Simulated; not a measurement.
# H4BrN: checks on the settings of a gradient run

More tests of how the quadrupolar parameters of H4BrN respond to changes of cell, atoms or settings. The cell is an entry of the Crystallography Open Database (COD). Its positions were relaxed in an earlier run. Planned: a check of xc with symmetry with kind with precision; a check of preconditioner with method with width.

Program: an electronic-structure code. Level of theory: DFT, PBE, plane-wave PAW, default files, scalar-relativistic, as far as a step names no other. These are calculated values, not measurements.

### 1 Starting point

It takes space group P4/nmm (No. 129, tetragonal). Conventional cell: a = 5.826 Å, b = 5.826 Å, c = 4.136 Å, α = 90.00°, β = 90.00°, γ = 90.00°. H (site symmetry m) has 1 N at 1.04 Å as nearest neighbours. Br (site symmetry 4mm) has 4 H at 2.36 Å as nearest neighbours. N (site symmetry -4m2) is surrounded by 4 H at 1.04 Å.

Coordinates:

```xyz
12
Lattice="5.8260 0.0000 0.0000 0.0000 5.8260 0.0000 0.0000 0.0000 4.1360" Properties=species:S:1:pos:R:3 pbc="T T T"
H     0.0000    0.8575    0.5954
H     2.0555    2.9130    0.5954
H     0.0000    4.9685    0.5954
H     3.7705    2.9130    0.5954
H     2.9130    2.0555    3.5406
H     4.9685    0.0000    3.5406
H     2.9130    3.7705    3.5406
H     0.8575    0.0000    3.5406
Br    0.0000    2.9130    1.7581
Br    2.9130    0.0000    2.3779
N     0.0000    0.0000    0.0000
N     2.9130    2.9130    0.0000
```

The earlier run gave: gap on the mesh 4.27 eV, largest force 0.019 eV/Å, pressure 0.5 GPa.

Site by site (atoms counted from 1):

| site | atoms | first shell | V_zz (10²¹ V/m²) | η | C_Q (MHz) |
| --- | --- | --- | --- | --- | --- |
| H | 1, 2, 3, 4, … | 1 N at 1.04 Å | 2.67 | 0.00 | 0.184 (²H) |
| Br | 9, 10 | 4 H at 2.36 Å; also 8 N at 3.40–3.76 Å | -3.83 | 0.00 | -23.9 (⁸¹Br) |
| N | 11, 12 | 4 H at 1.04 Å | -0.063 | 0.00 | -0.031 (¹⁴N) |

V_zz is the principal component of the electric field gradient with the largest magnitude, η = (V_xx − V_yy)/V_zz and C_Q = eQV_zz/h. Q values from Pyykkö, Mol. Phys. 116, 1328 (2018).

### 2 Trying other settings (hamiltonian.xc = revpbe, crystal.symmetry = detect: false, scf.eigensolver.kind = davidson, basis.precision = f64)

Contents of input.yaml:

```yaml
crystal:
  lattice:
    - [5.826, 0.0, 0.0]
    - [0.0, 5.826, 0.0]
    - [0.0, 0.0, 4.136]
  atoms:
    - { symbol: H, position: [0.0, 0.1471923374, 0.1439508502] }
    - { symbol: H, position: [0.3528076626, 0.5, 0.1439508502] }
    - { symbol: H, position: [0.0, 0.8528076626, 0.1439508502] }
    - { symbol: H, position: [0.6471923374, 0.5, 0.1439508502] }
    - { symbol: H, position: [0.5, 0.3528076626, 0.8560491498] }
    - { symbol: H, position: [0.8528076626, 0.0, 0.8560491498] }
    - { symbol: H, position: [0.5, 0.6471923374, 0.8560491498] }
    - { symbol: H, position: [0.1471923374, 0.0, 0.8560491498] }
    - { symbol: Br, position: [0.0, 0.5, 0.4250843236] }
    - { symbol: Br, position: [0.5, 0.0, 0.5749156764] }
    - { symbol: "N", position: [0.0, 0.0, 0.0] }
    - { symbol: "N", position: [0.5, 0.5, 0.0] }
  symmetry: { detect: false }
kpoints:
  mp_grid: { grid: [5, 5, 7] }
scf:
  occupations: { method: fermi_dirac, width: 0.02 }
  eigensolver: { kind: davidson }
hamiltonian:
  xc: revpbe
  pseudopotentials: { kind: paw }
output:
  forces: true
  stress: true
  populations: true
  efg:
    quadrupole_moments_barn: { H: 0.00285783, Br: 0.2579, "N": 0.02044 }
    contact_densities: true
  write_density: true
  write_potential: true
  elf: true
  volumetric_format: npy
basis:
  precision: f64
```

Command:

```bash
> dft run input.yaml --threads 1 --pin off --max-ram 2560MiB --backend cpu --events-out ev --progress --plain --runs-dir out
```

Log:

```text
Warning: RAYON_NUM_THREADS=1 ignored (pool sized by the plan → 1); use --threads N
Engine: dft, aarch64-unknown-linux-gnu
Pseudopotentials: kind: paw
Pseudopotential: H, paw, valence charge 1, recommended cutoff 420 eV (normal), H.paw
Pseudopotential: Br, paw, valence charge 7, recommended cutoff 420 eV (normal), Br.paw
Pseudopotential: N, paw, valence charge 5, recommended cutoff 420 eV (normal), N.paw
Functional definition: revPBE
  parameter kappa = 1.245
  parameter beta = 0.06672455060314922
  exchange = pbe_x(kappa = kappa, mu = beta*pi^2/3)
  correlation = pbe_c(beta = beta)
Crystal: 12 atoms, lattice volume = 140.385 Å³
Basis set: ecut = 420 eV, 2729 PW (Γ), exchange–correlation on 80×80×60 points (8 copies of the dense FFT grid, shifted against one another)
Bands: 28, of which v1, the nominal top of the filled ones, is band 16 counted from 1 (15 counted from 0)
Symmetry: 1 space group operations
k-points: 88 of 175 (time reversal used)
Non-local potential: H, projectors of the file, l = 0: 2, l = 1: 1
Non-local potential: Br, projectors of the file, l = 0: 2, l = 1: 2, l = 2: 2
Non-local potential: N, projectors of the file, l = 0: 2, l = 1: 2, l = 2: 1
PAW form: soft (Blöchl's): semilocal exchange-correlation on the pseudo side does not see the compensation charge
PAW frozen core: Br, regenerated for the run's functional, and the local potential with it (the file was generated under x = pbe(κ = 0.804, μ = 0.2195149727645171), c = pbe(β = 0.06672455060314922))
PAW frozen core: N, regenerated for the run's functional, and the local potential with it (the file was generated under x = pbe(κ = 0.804, μ = 0.2195149727645171), c = pbe(β = 0.06672455060314922))
PAW one-centre angular grid: H, 110 points (default); XC on 64 Gauss nodes
PAW one-centre angular grid: Br, 110 points (default); XC on 64 Gauss nodes
PAW one-centre angular grid: N, 110 points (default); XC on 64 Gauss nodes
Initial density: superposition of atomic densities (neutral atoms: chi_scale 0, normalization atom), corrected by the library's trained network
Initial wavefunctions: pseudopotential atomic-orbital guess
Functional: x = revpbe(κ = 1.245, μ = 0.2195149727645171), c = pbe(β = 0.06672455060314922)
SCF iter   1: F=—  HF=-6479.541506 eV  |F-HF|=—  |Δ(HF+E_count)|=         —  Δρ=2.81e-3  dr2=7.72e-3  ethr=1.77e-3  ⟨swp⟩=9.3  Hψ=13201  notcnv=0
preconditioner: auto → Resta (q_TF=auto, 2.132 Å⁻¹)  ε∞=2.4  [insulator: Δε(μ)=4.500 eV  Ē_g=13.832 eV  σ=0.020 eV  W_gap=1.00  n_scr=18 (ndim 8)  ℏωp=16.6 eV  f_vac=0.011  D(μ)=0.00/eV (n_scr^D=0)  ε∞_Penn≈2.4]
SCF iter   2: F=—  HF=-6479.535059 eV  |F-HF|=—  |Δ(HF+E_count)|=   6.45e-3  Δρ=1.16e-3  dr2=1.72e-3  ethr=2.41e-5  ⟨swp⟩=4.6  Hψ=6786  notcnv=0  defer=1
SCF iter   3: F=—  HF=-6479.534467 eV  |F-HF|=—  |Δ(HF+E_count)|=   5.93e-4  Δρ=4.71e-4  dr2=2.36e-4  ethr=5.38e-6  ⟨swp⟩=2.0  Hψ=4786  notcnv=0  defer=1
iter 4 solved again at ethr=2.19e-8 eV; its pass at ethr=7.38e-7 eV (dr2=6.99e-6 eV) is discarded
SCF iter   4: F=—  HF=-6479.534558 eV  |F-HF|=—  |Δ(HF+E_count)|=   9.14e-5  Δρ=8.84e-5  dr2=7.09e-6  ethr=2.19e-8  ⟨swp⟩=3.0  Hψ=8955  notcnv=0
SCF iter   5: F=—  HF=-6479.534647 eV  |F-HF|=—  |Δ(HF+E_count)|=   8.91e-5  Δρ=1.59e-5  dr2=3.80e-7  ethr=2.19e-8  ⟨swp⟩=3.0  Hψ=5183  notcnv=0
SCF iter   6: F=-6479.534648 eV  HF=-6479.534648 eV  |F-HF|=1.16e-8  |Δ(HF+E_count)|=   4.83e-7  Δρ=6.19e-6  dr2=5.57e-8  ethr=1.19e-9  ⟨swp⟩=3.0  Hψ=5279  notcnv=0
SCF 1 converged in 6 iterations: F = -6479.534648 eV  dr2 = 5.57e-8
  Residual-converged pass: ⟨swp⟩=6.7  Hψ=9285  notcnv=0  max |occ|·‖R‖ = 1.0e-8 eV (tolerance 1.0e-8 eV)  dr2=5.67e-8  dr2_onsite=1.73e-9  max |Δocc| = 0.0e0
SCF converged after 6 iterations
Free energy (F): -6479.534648 eV
Harris-Foulkes:  -6479.534648 eV  (|F-HF|=1.16e-8)
Internal energy: -6479.534648 eV  (E = F + TS)
E sigma→0 (E₀):  -6479.534648 eV
Fermi energy:    2.758438 eV
--- Per-component energies (eV) ---
  E_band       = -203.604099
  E_kinetic    = 641.265287
  E_local      = -1355.699686  (includes V_loc(G=0)·N_el)
  E_nonlocal   = 243.663053
  E_hartree    = 392.632738
  E_xc         = -721.491414
  E_vxc        = -450.572307  (∫ρ·V_xc dr)
  E_paw        = -4763.651560  (= ΣΔE_a)
  E_vpaw       = -67.522556  (= ΣTr[D̂ρ^β])
  E_aug_tail   = -0.009410  (compensation charges beyond the density's cutoff)
  E_ewald      = -916.130664
  E_core_change = -0.112992  (= ΣΔE_core)
  E_smearing   = -0.000000  (= −TS)
  E_closure    = 0.000000  (closes the sum)
  Σ components = -6479.534648   (vs F -6479.534648, Δ=0.00e0)
--- Forces (eV/Å), atoms counted from 1 ---
  atom   1  H     -0.00000019    -0.07322766    -0.04204173
  atom   2  H      0.07321913    -0.00000016    -0.04203508
  atom   3  H     -0.00000027     0.07322759    -0.04204161
  atom   4  H     -0.07321963    -0.00000005    -0.04203610
  atom   5  H      0.00000031     0.07321964     0.04203565
  atom   6  H      0.07322821    -0.00000005     0.04204198
  atom   7  H      0.00000043    -0.07321961     0.04203542
  atom   8  H     -0.07322781     0.00000009     0.04204126
  atom   9  Br    -0.00000087    -0.00000011     0.01496518
  atom  10  Br     0.00000039     0.00000043    -0.01496499
  atom  11  N     -0.00000079     0.00000013    -0.00000083
  atom  12  N      0.00000165    -0.00000049    -0.00000048
  max |Σ_I F_I| component: 1.33e-6 eV/Å
--- Stress (GPa, compression-positive) ---
        1.319330      -0.000000      -0.000002
       -0.000000       1.319331      -0.000001
       -0.000002      -0.000001       1.958779
  P = ⅓ Tr σ = 1.5325 GPa (15.325 kbar)
--- PAW observables at the nuclei: V_zz in 10²¹ V/m², potentials from the cell's mean, atoms counted from 1 ---
  atom   1  H  V_zz =    +2.656160   η = 0.0032   by run symmetry: not_imposed   C_q = +0.1835 MHz
            electrostatic potential = -34.066361 V   contact ρ = 2.969738 e/Å³
  atom   2  H  V_zz =    +2.656168   η = 0.0032   by run symmetry: not_imposed   C_q = +0.1835 MHz
            electrostatic potential = -34.066350 V   contact ρ = 2.969740 e/Å³
  atom   3  H  V_zz =    +2.656160   η = 0.0032   by run symmetry: not_imposed   C_q = +0.1835 MHz
            electrostatic potential = -34.066358 V   contact ρ = 2.969738 e/Å³
  atom   4  H  V_zz =    +2.656167   η = 0.0032   by run symmetry: not_imposed   C_q = +0.1835 MHz
            electrostatic potential = -34.066366 V   contact ρ = 2.969741 e/Å³
  atom   5  H  V_zz =    +2.656167   η = 0.0032   by run symmetry: not_imposed   C_q = +0.1835 MHz
            electrostatic potential = -34.066362 V   contact ρ = 2.969741 e/Å³
  atom   6  H  V_zz =    +2.656159   η = 0.0032   by run symmetry: not_imposed   C_q = +0.1835 MHz
            electrostatic potential = -34.066366 V   contact ρ = 2.969739 e/Å³
  atom   7  H  V_zz =    +2.656167   η = 0.0032   by run symmetry: not_imposed   C_q = +0.1835 MHz
            electrostatic potential = -34.066355 V   contact ρ = 2.969740 e/Å³
  atom   8  H  V_zz =    +2.656160   η = 0.0032   by run symmetry: not_imposed   C_q = +0.1835 MHz
            electrostatic potential = -34.066356 V   contact ρ = 2.969738 e/Å³
  atom   9  Br V_zz =    -3.925424   η = 0.0000   by run symmetry: not_imposed   C_q = -24.4789 MHz
            electrostatic potential = -4903.583594 V   contact ρ = 293363.351077 e/Å³
  atom  10  Br V_zz =    -3.925429   η = 0.0000   by run symmetry: not_imposed   C_q = -24.4790 MHz
            electrostatic potential = -4903.583591 V   contact ρ = 293363.351066 e/Å³
  atom  11  N  V_zz =    -0.066025   η = 0.0000   by run symmetry: not_imposed   C_q = -0.0326 MHz
            electrostatic potential = -505.851458 V   contact ρ = 1413.543032 e/Å³
  atom  12  N  V_zz =    -0.066025   η = 0.0000   by run symmetry: not_imposed   C_q = -0.0326 MHz
            electrostatic potential = -505.851384 V   contact ρ = 1413.543014 e/Å³
--- Band table (eV; the first three rows and the last of 88) ---
  k-point 0: bands = ["-17.6397", "-17.5339", "-12.0112", "-11.9420", "-7.2449", "-7.2449", "-6.9668", "-6.9668", "-6.7498", "-6.6853", "-0.3662", "-0.3662", "0.3157", "0.3157", "0.4454", "0.4791", "4.9735", "6.2827", "7.6585", "7.8754", "8.2405", "9.1205", "9.1205", "9.6994", "10.4380", "10.4380", "11.3859", "11.3859"]
  k-point 1: bands = ["-17.6303", "-17.5280", "-12.0335", "-11.9032", "-7.2250", "-7.2250", "-6.9583", "-6.9583", "-6.7693", "-6.7348", "-0.4194", "-0.4194", "0.1108", "0.2430", "0.3143", "0.3143", "5.3749", "6.5556", "8.0472", "8.1911", "8.6334", "9.0431", "9.0431", "9.7445", "10.3946", "10.3946", "11.2041", "11.2041"]
  k-point 2: bands = ["-17.6086", "-17.5145", "-12.0596", "-11.8400", "-7.1794", "-7.1794", "-6.9395", "-6.9395", "-6.8426", "-6.8092", "-0.5362", "-0.5362", "-0.4765", "-0.2527", "0.3062", "0.3062", "6.2921", "7.2922", "8.5608", "8.9199", "8.9199", "9.1048", "9.4728", "9.8182", "10.3693", "10.3693", "10.8402", "10.8402"]
  k-point 87: bands = ["-17.5857", "-17.5601", "-12.0424", "-12.0114", "-7.0904", "-7.0242", "-6.9576", "-6.8965", "-6.7993", "-6.7924", "-0.7174", "-0.6035", "-0.0429", "0.1522", "0.2644", "0.3134", "6.7782", "7.3375", "8.2613", "8.7921", "8.9262", "9.2686", "9.3652", "9.6453", "9.8839", "9.9832", "10.1111", "10.2792"]
--- Löwdin populations: 12 sites ---
  site symbol       q [e]
     0      H      0.6806
     1      H      0.6806
     2      H      0.6806
     3      H      0.6806
     4      H      0.6806
     5      H      0.6806
     6      H      0.6806
     7      H      0.6806
     8     Br      7.6163
     9     Br      7.6163
    10      N      5.4907
    11      N      5.4907
  spilling = 0.010666 (of n_electrons = 32.000000)
```

Run time: 55 s. Hardware: 1 thread of Arm Neoverse V1, shared host; peak memory 0.43 GiB.

The run ends with gap on the mesh 4.49 eV, largest force 0.084 eV/Å, pressure 1.5 GPa.

What changed since step 1 (V_zz in 10²¹ V/m²):

| site | atoms | V_zz, PBE relaxed | V_zz, new settings | η, PBE relaxed | η, new settings |
| --- | --- | --- | --- | --- | --- |
| H | 1, 2, 3, … | 2.67 | 2.66 | 0.00 | 0.00 |
| Br | 9, 10 | -3.83 | -3.93 | 0.00 | 0.00 |
| N | 11, 12 | -0.063 | -0.066 | 0.00 | 0.00 |

The sizes of the gradients above 0.15 moved by 2.4 % at Br (-3.83 to -3.93).

Density in a lattice plane of the grid's cell (edges 5.83 and 4.14 Å, at 0.000 of the third edge), which holds H and Br and N.

Values in e/Å³, 8 rows by 12 columns:
```
2.21 2.01 1.44 0.19 0.11 0.21 0.29 0.21 0.11 0.19 1.44 2.01
0.30 0.37 0.34 0.17 0.34 0.85 1.06 0.85 0.34 0.17 0.34 0.37
0.03 0.04 0.06 0.15 0.63 1.04 0.29 1.04 0.63 0.15 0.06 0.04
0.01 0.01 0.03 0.12 0.56 1.10 0.57 1.10 0.56 0.12 0.03 0.01
0.03 0.02 0.02 0.06 0.24 0.68 0.95 0.68 0.24 0.06 0.02 0.02
0.30 0.16 0.04 0.03 0.07 0.14 0.20 0.14 0.07 0.03 0.04 0.16
2.21 0.97 0.16 0.03 0.02 0.03 0.04 0.03 0.02 0.03 0.16 0.97
3.55 2.53 0.52 0.09 0.03 0.04 0.05 0.04 0.03 0.09 0.52 2.53
```
Columns run along the first of these edges and rows up along the second, over one cell in 12 and 8 even steps from the bottom left corner. Atoms in the plane (fractional): H at (0.85, 0.86), H at (0.15, 0.86), Br at (0.50, 0.57), N at (0.00, 0.00).

ELF in the same plane.

Values, 8 rows by 12 columns:
```
0.69 0.96 0.98 0.37 0.30 0.71 0.78 0.71 0.30 0.37 0.98 0.96
0.51 0.81 0.77 0.20 0.76 0.86 0.79 0.86 0.76 0.20 0.77 0.81
0.05 0.08 0.07 0.48 0.87 0.47 0.02 0.47 0.87 0.48 0.07 0.08
0.00 0.01 0.07 0.61 0.87 0.59 0.09 0.59 0.87 0.61 0.07 0.01
0.05 0.02 0.01 0.37 0.79 0.88 0.89 0.88 0.79 0.37 0.01 0.02
0.51 0.32 0.04 0.03 0.41 0.69 0.75 0.69 0.41 0.03 0.04 0.32
0.69 0.64 0.29 0.03 0.02 0.06 0.08 0.06 0.02 0.03 0.29 0.64
0.00 0.71 0.81 0.23 0.03 0.12 0.16 0.12 0.03 0.23 0.81 0.71
```
Columns run along the first of these edges and rows up along the second, over one cell in 12 and 8 even steps from the bottom left corner. Atoms in the plane (fractional): H at (0.85, 0.86), H at (0.15, 0.86), Br at (0.50, 0.57), N at (0.00, 0.00).

Both are smooth fields of the valence electrons: close to the nuclei they are not physical.

Maxima of ELF outside the ion cores: 1.00 at H; 0.89 in the shell around Br, 0.9 Å from Br.

(Part 1 of 2 ends here.)
